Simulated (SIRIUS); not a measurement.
# AlP: equation of state with PBEsol

AlP:

```
CELL_PARAMETERS angstrom
3.86348 0.00000 0.00000
-1.93174 3.34587 0.00000
0.00000 0.00000 6.34144
ATOMIC_POSITIONS crystal
P 0.66667 0.33333 0.87493
P 0.33333 0.66667 0.37493
Al 0.66667 0.33333 0.50007
Al 0.33333 0.66667 0.00007
```

Measurements of this composition are mostly on another form, of space group No. 216.

```json
{
  "Program": "SIRIUS 7.12.0",
  "Task": "equation of state",
  "Functional": "PBEsol",
  "Potentials or basis": "all-electron FP-LAPW",
  "Cutoff": "179 eV",
  "Basis": "apw+lo standard",
  "k mesh": "8 × 8 × 4",
  "Occupations": "fermi-dirac, width 0.05 eV",
  "Spin": "no spin polarisation"
}
```

* Equilibrium volume: 20.45 Å³/atom
* Bulk modulus at fixed shape and positions: 87 GPa
* Pressure derivative of the bulk modulus: 4.1

Energy against volume, from the lowest point:
| volume (Å³/atom) | energy (meV/atom) |
| --- | --- |
| 19.264 | 20.48 |
| 19.674 | 8.45 |
| 20.084 | 1.78 |
| 20.494 | 0.00 |
| 20.903 | 2.63 |
| 21.313 | 9.20 |
| 21.723 | 19.34 |

All runs of the series together: 15 min on 1 thread of Arm Neoverse V2, with other jobs on the host.

Caveat: the cell was scaled at fixed shape and fractional positions, which overstates the stiffness of a crystal with free parameters, most of all of layers and chains.
